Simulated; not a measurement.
## What DFT gives for LaCu₂

```
La Cu
1.0
     2.17394    3.76538    0.00000
    -2.17394    3.76538    0.00000
     0.00000    0.00000    3.82154
La Cu
1 2
Direct
  0.00000 0.00000 0.00000
  0.33330 0.33340 0.50000
  0.66660 0.66670 0.50000
```

The numbers come from plane-wave PAW DFT: PBE, no spin polarisation, 420 eV, 9×9×9 Γ-centred k points, fermi-dirac occupations (width 0.1 eV). Nothing was relaxed.

**Formation energy.** -0.22 eV an atom against the elements' usual phases (free molecules for gases, crystals otherwise, with no correction for O₂ or N₂), so it is bound against them; other compounds may still compete. Relaxing would lower it.
**Stress.** The pressure is 0.4 GPa (compression positive), so with the atoms held at these fractions the cell is close to zero pressure.
**Contacts.** Cu–Cu at 2.51 Å: least valence density 0.30 e/Å³ and ELF 0.27 there. La–Cu at 3.15 Å: least valence density 0.15 e/Å³ and ELF 0.17 there. Both are smooth PAW fields, read partly inside the augmentation spheres.
**Electronic structure.** It is a metal, with about 2.1 states/eV a cell as the mean within 0.25 eV of the Fermi level, mostly La d (55 %).
**Charges.** Bader charges in e: La +1.33, Cu -0.66. In the mean La gives up most and Cu takes most.

Origin: a database entry at a rescaled volume. Caveats: f levels without a U or exact exchange are poorly placed.

Timing: the run behind this (3 atoms in its input) took 21 s (wall time) on one thread (processor not recorded). The program was a development build.
